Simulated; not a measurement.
AgI, DFT, PBEsol, all-electron LAPW, scalar-relativistic, run on 1 thread of Intel(R) Xeon(R) 6975P-C (Granite Rapids) on a shared host.

The cell is COD entry 1509386, as deposited and not checked against the literature; nothing was relaxed. The listed cell was then made from it by scaling, straining or moving an atom.

Command: `dft run input.yaml --threads 1 --pin off --max-ram 3072MiB --backend cpu --events-out ev --progress --plain --runs-dir out`

```yaml
crystal:
  lattice:
    - [0.0, 2.992501731, 2.992501731]
    - [2.992501731, 0.0, 2.992501731]
    - [2.992501731, 2.992501731, 0.0]
  atoms:
    - { symbol: Ag, position: [0.0, 0.0, 0.0] }
    - { symbol: I, position: [0.5, 0.5, 0.5] }
kpoints:
  mp_grid: { grid: [8, 8, 8] }
  band_path:
    path:
      - [0.0, 0.0, 0.0]
      - [0.5, 0.0, 0.5]
      - [0.625, 0.25, 0.625]
      - [0.375, 0.375, 0.75]
      - [0.0, 0.0, 0.0]
      - [0.5, 0.5, 0.5]
      - [0.5, 0.25, 0.75]
      - [0.5, 0.0, 0.5]
    npoints: 5
scf:
  occupations: { method: fermi_dirac, width: 0.02 }
hamiltonian:
  xc: pbesol
  pseudopotentials: { kind: all_electron, lapw: { basis_error: 0.00025 } }
output:
  forces: true
  stress: true
  eigenvalues: true
```

(1) How large is the problem that the program sets up?

(2) Estimate the wall time and the peak memory.

## Answers

(1) 29 irreducible k-points, 459 plane waves at Γ, 27 bands.

(2) 7.4 s of wall time for 7 SCF iterations, with a peak of 0.4 GiB. Times on shared machines scatter by tens of per cent.
